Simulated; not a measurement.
Runs of the program on Sc2BC2. Symmetry: I4/mmm, No. 139, tetragonal system. The conventional cell has a = 3.326 Å, b = 3.326 Å, c = 10.674 Å, α = 90.00°, β = 90.00°, γ = 90.00°. Sc (site symmetry 4mm) is surrounded by 5 C at 2.24 to 2.36 Å. C (site symmetry 4mm) is surrounded by 1 B at 1.47 Å. Around B (site symmetry 4/mmm) lie 2 C at 1.47 Å.

```csv
level,U,hubbard projectors,double counting,gap on the mesh (eV),pressure (GPa),largest force (eV/Å)
LDA+U,Sc d U = 2 eV,ortho-atomic (the default),fll (the default),none,-4.5,0.13
LDA+U,Sc d U = 3 eV,ortho-atomic (the default),fll (the default),none,-3.1,0.09
LDA+U,Sc d U = 4 eV,ortho-atomic (the default),fll (the default),none,-1.6,0.18
LDA+U,Sc d U = 6 eV,ortho-atomic (the default),fll (the default),none,1.7,0.38
LDA+U,Sc d U = 5 eV,ortho-atomic (the default),fll (the default),none,(b),0.27
LDA+U,Sc d U = 8 eV,ortho-atomic (the default),fll (the default),none,5.2,(a)
LDA,-,-,-,none,-7.3,(c)
LDA+U,Sc d U = 1 eV,ortho-atomic (the default),fll (the default),none,-5.9,0.19
```

Alike in all rows: task projected density of states; potentials or basis built-in PAW; no spin polarisation; cell as given; k mesh 11 × 11 × 11; cutoff (eV) 420; smearing fermi-dirac 0.05 eV.

Question: Fill in the values left out.

Answer: (a) 0.61; (b) 0.0; (c) 0.24.

Caveats: the PAW data sets come from PBE, with cores solved anew for the run's functional, which leaves a small shift of forces and pressure; the density of states is complete only up to the lowest level of the last band computed; U without spin polarisation on a metal has little footing (some runs); the U is typed as a test and isn't derived for this compound (some runs).

A gap of «none» marks a metal or a gap under the smearing width.

Cost: 8 timed runs behind this (inputs of 5 atoms) took 17 to 25 s of wall time each (median 21 s), on 2 threads of Arm Neoverse V2. Launch command: `dft run input.yaml --threads 2 --pin off --max-ram 5632MiB --backend cpu --events-out ev --progress --plain --runs-dir out`. The hosts were shared, and the program was a development build.
